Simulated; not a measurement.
Crystal: Ta2O5.

```
CELL_PARAMETERS angstrom
3.67700 0.00000 0.00000
0.00000 3.89700 0.00000
0.00000 0.00000 6.21700
ATOMIC_POSITIONS crystal
Ta 0.00000 0.00000 0.00000
Ta 0.50000 0.00000 0.50000
O 0.00000 0.50000 0.00000
O 0.50000 0.00000 0.00000
O 0.50000 0.50000 0.50000
O 0.00000 0.00000 0.68100
O 0.00000 0.00000 0.31900
```

Base run:

```yaml
Program: an electronic-structure code
Functional: PBEsol
Potentials_or_basis: built-in PAW
Cutoff: "420 eV (not typed: the program's choice for these potentials)"
k_mesh: 7 × 7 × 5
Occupations: fermi-dirac, width 0.05 eV
Spin: no spin polarisation
```

Its results: band gap on the k mesh 0.33 eV, indirect (least direct gap 0.50 eV); pressure 2.6 GPa; largest force 0.829 eV/Å.

Question: The run is repeated on the same cell with these changes: functional from PBEsol to PBE; k mesh from 7 × 7 × 5 to 3 × 3 × 2. What comes out?

Answer: Band gap on the k mesh 0.68 eV, indirect (least direct gap 0.92 eV); pressure 8.9 GPa; largest force 0.842 eV/Å.

Several settings changed at once, so the effect can't be laid on one alone.

Caveats: some runs use coarse meshes; spin-orbit coupling is left out, which moves the levels of the heavy elements; the k mesh misses the band edges, so the gap on the mesh is wider than the one along the path (some runs); the PAW data sets come from PBE, with cores solved anew for the run's functional, which leaves a small shift of forces and pressure (some runs); odd divisions of the mesh miss points on the zone boundary, where band edges often lie, so the gap on the mesh can be too wide (some runs).

Wall-clock times with 7 atoms in the input: PBE single point, 0.68 s; PBEsol band structure, 6.4 s. They ran on 4 threads of Arm Neoverse V1. Launch command: `dft run input.yaml --threads 4 --pin off --max-ram 11264MiB --backend cpu --events-out ev --progress --plain --runs-dir out`. The times give a sense of scale, and aren't a controlled comparison. The hosts were shared, and the program was a development build.
